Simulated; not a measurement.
# NbC (Niobocarbide) (Fm-3m): a series of runs

The runs below take NbC (Niobocarbide) through single point, with PBE.

Everything below comes from runs of the program. Logs are shortened: lines on timing, memory, paths and dates and some standing lists are left out, and cuts for length are marked.

## 1. The structure

The structure is cubic, space group Fm-3m (No. 225). Conventional cell: a = 4.469 Å, b = 4.469 Å, c = 4.469 Å, α = 90.00°, β = 90.00°, γ = 90.00°. Nb (site symmetry m-3m) has 6 C at 2.23 Å as nearest neighbours. Around C (site symmetry m-3m) lie 6 Nb at 2.23 Å.

## 2. Single point, PBE, 10.49 Å³/atom (volume scaled by 0.94)

File input.yaml:

```yaml
crystal:
  lattice:
    - [0.0, 2.1889341392, 2.1889341392]
    - [2.1889341392, 0.0, 2.1889341392]
    - [2.1889341392, 2.1889341392, 0.0]
  atoms:
    - { symbol: Nb, position: [0.0, 0.0, 0.0] }
    - { symbol: C, position: [0.5, 0.5, 0.5] }
kpoints:
  mp_grid: { grid: [10, 10, 10] }
scf:
  occupations: { method: fermi_dirac, width: 0.05 }
hamiltonian:
  xc: pbe
  pseudopotentials: { kind: all_electron, lapw: { basis_error: 0.0005 } }
output:
  forces: true
  stress: true
  eigenvalues: true
```

Potentials or basis: all-electron LAPW, scalar-relativistic.

Launch:

```console
dft run input.yaml --threads 1 --pin off --max-ram 3072MiB --backend cpu --events-out ev --progress --plain --runs-dir out
```

Log:

```text
Warning: RAYON_NUM_THREADS=1 ignored (pool sized by the plan → 1); use --threads N
LAPW: plane waves up to 9.221 Å⁻¹, error target 5.0e-4 eV per atom; small_component_spin mean_spin; C in spheres of 0.965 Å, 6 of its electrons in bands, Dirac shells []; Nb in spheres of 1.224 Å, 31 of its electrons in bands, Dirac shells [] (how accurate: hamiltonian.pseudopotentials.lapw.basis_error, Limitations)
Engine: dft, aarch64-unknown-linux-gnu
Pseudopotentials: kind: all_electron
Pseudopotential: Nb, LAPW, valence charge 31, lapw/all_electron/scalar/gaussian/Nb, Koelling and Harmon's equation, gaussian nucleus
Pseudopotential: C, LAPW, valence charge 6, lapw/all_electron/scalar/gaussian/C, Koelling and Harmon's equation, gaussian nucleus
Functional definition: PBE
  parameter kappa = 0.804
  parameter beta = 0.06672455060314922
  exchange = pbe_x(kappa = kappa, mu = beta*pi^2/3)
  correlation = pbe_c(beta = beta)
Crystal: 2 atoms, lattice volume = 20.976 Å³
Basis set: ecut = 323.96274907008893 eV, 283 PW (Γ), exchange–correlation at level 2
Bands: 23, of which v1, the nominal top of the filled ones, is band 19 counted from 1 (18 counted from 0)
Symmetry: 48 space group operations
Space group: Fm-3m (ITA 225), of the structure as read, at distance tolerance 2.8e-5 Å
k-points: 47 of 1000
Non-local potential: Nb, projectors of the file, none
Non-local potential: C, projectors of the file, none
Initial density: superposition of atomic densities (chi_scale 0.1, normalization cell, long waves kept (reshape's long-wave potential 0.00 eV rms))
Initial wavefunctions: plane waves of lowest kinetic energy (no species holds an atomic orbital)
Functional: x = pbe(κ = 0.804, μ = 0.2195149727645171), c = pbe(β = 0.06672455060314922)
iter 1 solved again at ethr=2.47e-2 eV; its pass at ethr=1.00e-1 eV (dr2=9.15e0 eV) is discarded
SCF iter   1: F=—  HF=-104987.233031 eV  |F-HF|=—  |Δ(HF+E_count)|=         —  Δρ=1.86e-1  dr2=9.15e0  ethr=2.47e-2  ⟨swp⟩=2.0  Hψ=6888  notcnv=0
preconditioner: auto → Kerker (q_TF=auto, 2.999 Å⁻¹)  [metal: Δε(μ)=0.038 eV  Ē_g=20.567 eV  σ=0.050 eV  W_gap=0.18  n_scr=14 (ndim 8)  ℏωp=31.4 eV  f_vac=0.000  D(μ)=0.56/eV (n_scr^D=0)]
iter 2 solved again at ethr=6.86e-4 eV; its pass at ethr=2.47e-2 eV (dr2=2.54e-1 eV) is discarded
SCF iter   2: F=—  HF=-104983.577596 eV  |F-HF|=—  |Δ(HF+E_count)|=    3.66e0  Δρ=3.38e-2  dr2=2.53e-1  ethr=6.86e-4  ⟨swp⟩=2.0  Hψ=5411  notcnv=0
preconditioner: auto → none  [insulator: Δε(μ)=0.284 eV  Ē_g=9.952 eV  σ=0.050 eV  W_gap=0.86  n_scr=14 (ndim 8)  ℏωp=24.3 eV  f_vac=0.000  D(μ)=0.25/eV (n_scr^D=0)  ε∞_Penn≈7.0]
SCF iter   3: F=—  HF=-104983.576880 eV  |F-HF|=—  |Δ(HF+E_count)|=         —  Δρ=1.44e-2  dr2=2.56e-2  ethr=6.85e-4  ⟨swp⟩=2.0  Hψ=3309  notcnv=0
the basis was enlarged: its passes take 220.5 KiB over the memory plan, 1 of 1 planned eigensolver slots
SCF iter   4: F=—  HF=-104983.571199 eV  |F-HF|=—  |Δ(HF+E_count)|=   5.68e-3  Δρ=2.54e-3  dr2=1.44e-3  ethr=6.93e-5  ⟨swp⟩=2.5  Hψ=3491  notcnv=0
SCF iter   5: F=—  HF=-104983.571018 eV  |F-HF|=—  |Δ(HF+E_count)|=   1.81e-4  Δρ=4.99e-4  dr2=5.52e-5  ethr=3.89e-6  ⟨swp⟩=2.0  Hψ=3247  notcnv=0
SCF iter   6: F=—  HF=-104983.570999 eV  |F-HF|=—  |Δ(HF+E_count)|=   1.92e-5  Δρ=3.14e-5  dr2=1.57e-7  ethr=1.49e-7  ⟨swp⟩=2.3  Hψ=3283  notcnv=0
SCF iter   7: F=-104983.570999 eV  HF=-104983.570999 eV  |F-HF|=1.32e-9  |Δ(HF+E_count)|=   2.04e-7  Δρ=5.82e-6  dr2=2.84e-9  ethr=4.24e-10  ⟨swp⟩=2.8  Hψ=3328  notcnv=0
SCF 1 converged in 7 iterations: F = -104983.570999 eV  dr2 = 2.84e-9
SCF converged after 7 iterations
Free energy (F): -104983.570999 eV
Harris-Foulkes:  -104983.570999 eV  (|F-HF|=1.32e-9)
Internal energy: -104983.568402 eV  (E = F + TS)
E sigma→0 (E₀):  -104983.569700 eV
Entropy (-TS):   -0.002597 eV (-1.299 meV/atom)
Fermi energy:    21.995443 eV
--- Per-component energies (eV) ---
  E_band       = -4935.254527
  E_kinetic    = 108584.470187
  E_xc         = -3389.488699
  E_electrostatic = -210178.549890  (all electrons and nuclei)
  E_smearing   = -0.002597  (= −TS)
  E_closure    = 0.000000  (closes the sum)
  E_atoms      = -104963.180947  (free atoms, spherical and without spin; not in F)
  Σ components = -104983.570999   (vs F -104983.570999, Δ=0.00e0)
  Basis errors (estimates in eV, not in F): energy 1.8e-4 per atom: plane waves 1.7e-4 (9.7e-5 summed), levels above the bands 3.0e-76, relativity 3.2e-8, radial functions 1.3e-5, core shells 1.9e-13; eigenvalues (radial functions only) 1.6e-6; not estimated: angular momenta, meshes, grids; target (lapw.basis_error) 5.0e-4; muffin-tin radii C 0.965 Å, Nb 1.224 Å
--- Forces (eV/Å), atoms counted from 1 ---
  atom   1  Nb    -0.00000000     0.00000000     0.00000000
  atom   2  C      0.00000000     0.00000000     0.00000000
  max |Σ_I F_I| component: 1.71e-30 eV/Å
--- Stress (GPa, compression-positive) ---
       25.257082       0.000000       0.000000
        0.000000      25.257082      -0.000000
        0.000000      -0.000000      25.257082
  P = ⅓ Tr σ = 25.2571 GPa (252.571 kbar)
--- Band table (eV; the first three rows and the last of 47) ---
  k-point 0: bands = ["-413.7611", "-321.6439", "-321.6439", "-321.6439", "-243.5447", "-171.2325", "-171.2325", "-171.2325", "-171.2302", "-171.2302", "-33.5684", "-9.2339", "-9.2339", "-9.2339", "8.3119", "20.6396", "20.6396", "20.6396", "21.7870", "21.7870", "21.7870", "22.4698", "22.4698"]
  k-point 1: bands = ["-413.7611", "-321.6439", "-321.6439", "-321.6439", "-243.5447", "-171.2325", "-171.2325", "-171.2325", "-171.2302", "-171.2302", "-33.5550", "-9.3419", "-9.2435", "-9.2435", "8.5879", "19.6189", "19.9979", "19.9979", "21.1763", "21.1763", "22.3353", "24.2646", "24.2646"]
  k-point 2: bands = ["-413.7611", "-321.6439", "-321.6439", "-321.6439", "-243.5447", "-171.2325", "-171.2325", "-171.2325", "-171.2302", "-171.2302", "-33.5197", "-9.6164", "-9.2686", "-9.2686", "9.3476", "17.9912", "18.5827", "18.5827", "21.8235", "21.8235", "22.9511", "26.5804", "26.5804"]
  k-point 46: bands = ["-413.7611", "-321.6439", "-321.6439", "-321.6439", "-243.5447", "-171.2325", "-171.2325", "-171.2325", "-171.2302", "-171.2302", "-33.3789", "-9.9634", "-9.7898", "-9.6112", "10.3826", "17.4367", "17.4399", "17.6895", "22.8882", "24.4810", "25.6497", "27.3002", "28.4404"]
```

Run time: 7.6 s. Hardware: 1 thread of Arm Neoverse V1, shared host; peak memory 0.3 GiB.

What came out:

* Free energy: -104983.5710 eV
* Pressure: 25.3 GPa
* Band gap on the k mesh: none (metal or under the smearing width)

## 3. Single point, PBE, 10.71 Å³/atom (volume scaled by 0.96)

input.yaml: that of step 2 with these lines changed.

```diff
@@ -2,5 +2,5 @@
   lattice:
-    - [0.0, 2.1889341392, 2.1889341392]
-    - [2.1889341392, 0.0, 2.1889341392]
-    - [2.1889341392, 2.1889341392, 0.0]
+    - [0.0, 2.2043496763, 2.2043496763]
+    - [2.2043496763, 0.0, 2.2043496763]
+    - [2.2043496763, 2.2043496763, 0.0]
   atoms:
```

Potentials or basis: all-electron LAPW, scalar-relativistic.

Launch:

```console
dft run input.yaml --threads 1 --pin off --max-ram 3072MiB --backend cpu --events-out ev --progress --plain --runs-dir out
```

It took 7.6 s on 1 thread of Arm Neoverse V1, shared host; peak memory 0.3 GiB.

It converged, with:

- Free energy: -104983.6298 eV
- Pressure: 17.1 GPa
- Band gap on the k mesh: none (metal or under the smearing width)

## 4. Single point, PBE, 10.93 Å³/atom (volume scaled by 0.98)

input.yaml: that of step 3 with these lines changed.

```diff
@@ -2,5 +2,5 @@
   lattice:
-    - [0.0, 2.2043496763, 2.2043496763]
-    - [2.2043496763, 0.0, 2.2043496763]
-    - [2.2043496763, 2.2043496763, 0.0]
+    - [0.0, 2.2195525683, 2.2195525683]
+    - [2.2195525683, 0.0, 2.2195525683]
+    - [2.2195525683, 2.2195525683, 0.0]
   atoms:
```

Launch:

```console
dft run input.yaml --threads 1 --pin off --max-ram 3072MiB --backend cpu --events-out ev --progress --plain --runs-dir out
```

Wall time 7.6 s (1 thread of Arm Neoverse V1, shared host); peak memory 0.3 GiB.

It converged, with:

| Item | Value |
| --- | --- |
| Free energy | -104983.6671 eV |
| Pressure | 9.8 GPa |
| Band gap on the k mesh | none (metal or under the smearing width) |

## 5. Single point, PBE, 11.16 Å³/atom

input.yaml: that of step 4 with these lines changed.

```diff
@@ -2,5 +2,5 @@
   lattice:
-    - [0.0, 2.2195525683, 2.2195525683]
-    - [2.2195525683, 0.0, 2.2195525683]
-    - [2.2195525683, 2.2195525683, 0.0]
+    - [0.0, 2.23455, 2.23455]
+    - [2.23455, 0.0, 2.23455]
+    - [2.23455, 2.23455, 0.0]
   atoms:
```

Launch:

```console
dft run input.yaml --threads 1 --pin off --max-ram 3072MiB --backend cpu --events-out ev --progress --plain --runs-dir out
```

It took 9.2 s on 1 thread of Arm Neoverse V1, shared host; peak memory 0.31 GiB.

It converged, with:

- Free energy: -104983.6849 eV
- Pressure: 3.2 GPa
- Band gap on the k mesh: none (metal or under the smearing width)

## 6. Single point, PBE, 11.38 Å³/atom (volume scaled by 1.02)

input.yaml: that of step 5 with these lines changed.

```diff
@@ -2,5 +2,5 @@
   lattice:
-    - [0.0, 2.23455, 2.23455]
-    - [2.23455, 0.0, 2.23455]
-    - [2.23455, 2.23455, 0.0]
+    - [0.0, 2.2493487756, 2.2493487756]
+    - [2.2493487756, 0.0, 2.2493487756]
+    - [2.2493487756, 2.2493487756, 0.0]
   atoms:
```

Potentials or basis: all-electron LAPW, scalar-relativistic.

Launch:

```console
dft run input.yaml --threads 1 --pin off --max-ram 3072MiB --backend cpu --events-out ev --progress --plain --runs-dir out
```

Wall time 11 s (1 thread of Arm Neoverse V1, shared host); peak memory 0.31 GiB.

Results (log left out):

| Item | Value |
| --- | --- |
| Free energy | -104983.6853 eV |
| Pressure | -2.8 GPa |
| Band gap on the k mesh | none (metal or under the smearing width) |

## 7. Single point, PBE, 11.60 Å³/atom (volume scaled by 1.04)

input.yaml: that of step 6 with these lines changed.

```diff
@@ -2,5 +2,5 @@
   lattice:
-    - [0.0, 2.2493487756, 2.2493487756]
-    - [2.2493487756, 0.0, 2.2493487756]
-    - [2.2493487756, 2.2493487756, 0.0]
+    - [0.0, 2.2639553458, 2.2639553458]
+    - [2.2639553458, 0.0, 2.2639553458]
+    - [2.2639553458, 2.2639553458, 0.0]
   atoms:
```

Launch:

```console
dft run input.yaml --threads 1 --pin off --max-ram 3072MiB --backend cpu --events-out ev --progress --plain --runs-dir out
```

Wall time 11 s (1 thread of Arm Neoverse V1, shared host); peak memory 0.31 GiB.

It converged, with:

* Free energy: -104983.6698 eV
* Pressure: -8.2 GPa
* Band gap on the k mesh: none (metal or under the smearing width)

## 8. Single point, PBE, 11.83 Å³/atom (volume scaled by 1.06)

input.yaml: that of step 7 with these lines changed.

```diff
@@ -2,5 +2,5 @@
   lattice:
-    - [0.0, 2.2639553458, 2.2639553458]
-    - [2.2639553458, 0.0, 2.2639553458]
-    - [2.2639553458, 2.2639553458, 0.0]
+    - [0.0, 2.2783758323, 2.2783758323]
+    - [2.2783758323, 0.0, 2.2783758323]
+    - [2.2783758323, 2.2783758323, 0.0]
   atoms:
```

Launch:

```console
dft run input.yaml --threads 1 --pin off --max-ram 3072MiB --backend cpu --events-out ev --progress --plain --runs-dir out
```

Run time: 9.3 s. Hardware: 1 thread of Arm Neoverse V1, shared host; peak memory 0.31 GiB.

It converged, with:

- Free energy: -104983.6401 eV
- Pressure: -13.0 GPa
- Band gap on the k mesh: none (metal or under the smearing width)

## 9. For comparison

An earlier run on the cell as given: functional PBE; potentials or basis all-electron LAPW, scalar-relativistic; cutoff 288 eV (chosen from the basis error); basis error allowed 0.001 eV/atom; k mesh 10 × 10 × 10; occupations fermi-dirac, width 0.05 eV; no spin polarisation.

- Pressure: 3.2 GPa
- Band gap on the k mesh: none (metal or under the smearing width)
- Loewdin charges: Nb +0.71; C -0.66 e
